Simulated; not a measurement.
# YC2: what changed settings do

All trials start from this input:

```yaml
crystal:
  lattice:
    - [-1.8368480208, 1.8368480208, 3.0930619786]
    - [1.8368480208, -1.8368480208, 3.0930619786]
    - [1.8368480208, 1.8368480208, -3.0930619786]
  atoms:
    - { symbol: "Y", position: [0.0, 0.0, 0.0] }
    - { symbol: C, position: [0.60468846, 0.60468846, 0.0] }
    - { symbol: C, position: [0.39531154, 0.39531154, 0.0] }
basis:
  ecutwfc: 420
kpoints:
  mp_grid: { grid: [6, 6, 6] }
hamiltonian:
  xc: pbe
scf:
  occupations: { method: gaussian, width: 0.1 }
output:
  forces: true
  stress: true
  eigenvalues: true
```

Command:

```bash
dft run input.yaml --threads 1 --pin off --max-ram 1331MiB --backend cpu --events-out ev --progress --plain --runs-dir out
```

The run converges in 6 SCF iterations on 30 irreducible k-points: pressure 0.89 GPa, largest force 0.380 eV/Å, no gap.

These settings were drawn at random to show what each does; none of the numbers is a converged property of the crystal. Each trial's input is given as a difference from the reference's; energies are extrapolated to zero smearing where there is one, and pressure is positive in compression. Charged cells sit in a uniform background, and their pressures hang on that convention.

Trial 1 (origin moved):

```diff
 crystal:
   atoms:
-    - { symbol: "Y", position: [0.0, 0.0, 0.0] }
-    - { symbol: C, position: [0.60468846, 0.60468846, 0.0] }
-    - { symbol: C, position: [0.39531154, 0.39531154, 0.0] }
+    - { symbol: "Y", position: [0.235, 0.709, 0.902] }
+    - { symbol: C, position: [0.83968846, 1.31368846, 0.902] }
+    - { symbol: C, position: [0.63031154, 1.10431154, 0.902] }
+  symmetry: { detect: true }
 scf:
+  n_extra_bands: 2
```

The run converges in 6 SCF iterations on 30 irreducible k-points: the reference's energy to 0.01 meV per atom, pressure 0.89 GPa, largest force 0.380 eV/Å, no gap.

Trial 2 (origin moved):

```diff
 crystal:
   atoms:
-    - { symbol: "Y", position: [0.0, 0.0, 0.0] }
-    - { symbol: C, position: [0.60468846, 0.60468846, 0.0] }
-    - { symbol: C, position: [0.39531154, 0.39531154, 0.0] }
+    - { symbol: "Y", position: [0.686, 0.861, 0.698] }
+    - { symbol: C, position: [1.29068846, 1.46568846, 0.698] }
+    - { symbol: C, position: [1.08131154, 1.25631154, 0.698] }
+total_charge: -0.1
 scf:
+  mixing: { algorithm: msr1, ndim: 20 }
+  initial_density: { chi_scale: 0, normalization: atom }
+  max_iter: 88
```

The run converges in 8 SCF iterations on 30 irreducible k-points: pressure -1.62 GPa (with the neutralising background of the charged cell), largest force 0.483 eV/Å, no gap.

Trial 3:

```diff
 hamiltonian:
-  xc: pbe
+  xc: rpbe
+  hubbard: { sites: [{ species: "Y", l: d, u_eff: 2.5 }] }
 scf:
+  convergence: { dr2_threshold: "1e-9 eV" }
```

The run converges in 9 SCF iterations on 30 irreducible k-points: pressure 6.66 GPa, largest force 0.729 eV/Å, no gap. It warns that the count of filled bands differs between k-points; that the SCF threshold is loose for the stress. Under a U the state reached may not be the lowest. Forces of RPBE on these PAW sets can be off by 10 %.

Trial 4:

```diff
 kpoints:
-  mp_grid: { grid: [6, 6, 6] }
+  mp_grid: { grid: [2, 2, 2] }
 scf:
+  max_iter: 80
+  convergence: { dr2_threshold: "1e-8 eV" }
```

The run converges in 6 SCF iterations on 4 irreducible k-points: energy 147 meV per atom below the reference, pressure -0.27 GPa, largest force 0.626 eV/Å, no gap. It warns that the SCF threshold is loose for the stress.

Trial 5 (volume scaled):

```diff
 crystal:
   lattice:
-    - [-1.8368480208, 1.8368480208, 3.0930619786]
-    - [1.8368480208, -1.8368480208, 3.0930619786]
-    - [1.8368480208, 1.8368480208, -3.0930619786]
+    - [-1.8107634831, 1.8107634831, 3.0491383165]
+    - [1.8107634831, -1.8107634831, 3.0491383165]
+    - [1.8107634831, 1.8107634831, -3.0491383165]
 kpoints:
-  mp_grid: { grid: [6, 6, 6] }
+  mp_grid: { grid: [4, 1, 5], shift: [0.25, 0.25, 0.25] }
 hamiltonian:
-  xc: pbe
+  xc: lda
 scf:
-  occupations: { method: gaussian, width: 0.1 }
+  occupations: { method: methfessel_paxton, width: 0.013 }
+  convergence: { dr2_threshold: "1e-2 eV" }
```

The run converges in 2 SCF iterations on 20 irreducible k-points: pressure -0.16 GPa, largest force 0.578 eV/Å, no gap. It warns that the SCF threshold is loose for the forces; that not every printed level is settled; that the SCF threshold is loose for the stress; that the mesh lowers the symmetry.

Trial 6:

```diff
 basis:
+  ecutrho_ratio: 2
 scf:
+  n_extra_bands: 3
+  max_iter: 3
+  convergence: { accept_max_iter: true }
```

It warns that the printed bands weren't solved further after the SCF; that the density cutoff lies under the recommended one. The run stops unconverged after 3 SCF iterations (the limit was accepted, so it prints numbers of an unconverged density).

Next try, with these keys changed back:

```diff
 scf:
-  max_iter: 3
-  convergence: { accept_max_iter: true }
+  max_iter: 88
```

The run converges in 6 SCF iterations on 30 irreducible k-points: energy 0.91 meV per atom below the reference, pressure 0.95 GPa, largest force 0.379 eV/Å, no gap. It warns that the density cutoff lies under the recommended one.

Trial 7:

```diff
 basis:
-  ecutwfc: 420
+  ecutwfc: 330
```

The run converges in 6 SCF iterations on 30 irreducible k-points: energy 37.4 meV per atom above the reference, pressure 1.03 GPa, largest force 0.503 eV/Å, no gap. It warns that the cutoff lies under the recommended one, 420 eV for these potentials.

Trial 8:

```diff
 basis:
-  ecutwfc: 420
+  ecutwfc: "18 Ha"
+  ecutrho_ratio: 2
 hamiltonian:
+  hubbard: { sites: [{ species: "Y", l: d, u_eff: 9.1 }] }
+  dispersion: d4
 scf:
-  occupations: { method: gaussian, width: 0.1 }
+  occupations: { method: fermi_dirac, width: "600 K" }
+  max_iter: 60
```

The run converges in 8 SCF iterations on 30 irreducible k-points: pressure 9.65 GPa, largest force 0.756 eV/Å, no gap. It warns that the density cutoff lies under the recommended one; that the count of filled bands differs between k-points.

Trial 9:

```diff
 basis:
-  ecutwfc: 420
+  ecutwfc: 390
+  ecutrho_ratio: 6
 hamiltonian:
-  xc: pbe
+  xc: revpbe
 scf:
-  occupations: { method: gaussian, width: 0.1 }
+  occupations: { method: gaussian }
 output:
+  dos: { projected: true }
```

The run converges in 6 SCF iterations on 30 irreducible k-points: pressure 3.20 GPa, largest force 0.598 eV/Å, no gap. It warns that the cutoff lies under the recommended one, 420 eV for these potentials. Forces of revPBE on these PAW sets can be off by 10 %.

Trial 10:

```diff
 crystal:
   atoms:
-    - { symbol: "Y", position: [0.0, 0.0, 0.0] }
-    - { symbol: C, position: [0.60468846, 0.60468846, 0.0] }
-    - { symbol: C, position: [0.39531154, 0.39531154, 0.0] }
+    - { symbol: "Y", position: [-0.0030266009, -0.0059742825, -0.0010522954] }
+    - { symbol: C, position: [0.6038153258, 0.6064930177, 0.0019717567] }
+    - { symbol: C, position: [0.4164611019, 0.410025282, 0.0183343961] }
 basis:
-  ecutwfc: 420
+  ecutwfc: "0.4 keV"
 kpoints:
-  mp_grid: { grid: [6, 6, 6] }
+  mp_grid: { kspacing: 0.47 }
 scf:
-  occupations: { method: gaussian, width: 0.1 }
+  occupations: { method: explicit }
+  n_extra_bands: 0
+  convergence: { dr2_threshold: "1e-7 eV" }
+  max_iter: 66
 output:
+  optics: { e_range: [0, 10], sigma: 0.2 }
```

The program refuses the input:

```text
Error: YAML parse error: error: line 11 column 12: unknown unit factor `keV`
```

Next try, with these keys changed back:

```diff
 basis:
-  ecutwfc: "0.4 keV"
+  ecutwfc: 420
```

The program refuses the input:

```text
Error: invalid value for `scf.occupations.values`: required for method: explicit
```

Next try, with these keys changed back:

```diff
 scf:
-  occupations: { method: explicit }
+  occupations: { method: gaussian, width: 0.1 }
```

The program refuses the input:

```text
Error: inconsistent input (scf.n_extra_bands, scf.occupations.method): n_bands = 10 leaves no empty band above the 10 bands per channel that the deck's 19 electrons occupy, and the occupations search for the Fermi level (a smearing at a finite width, or tetrahedra): a level found among occupied bands alone can fill a metal as an insulator …
```

Timing: 11 of the runs behind this (inputs of 3 atoms; 1 unconverged or failed) lasted 1.7 to 11 s of wall time each (median 5 s), on one thread (processor not recorded). Of these: PBE single point (6 runs), 1.7 to 6.3 s each; revPBE single point, 4.7 s; RPBE+U single point, 6.8 s; PBE+D4+U single point, 11 s. The times give a sense of scale, and aren't a controlled comparison. The program was a development build.
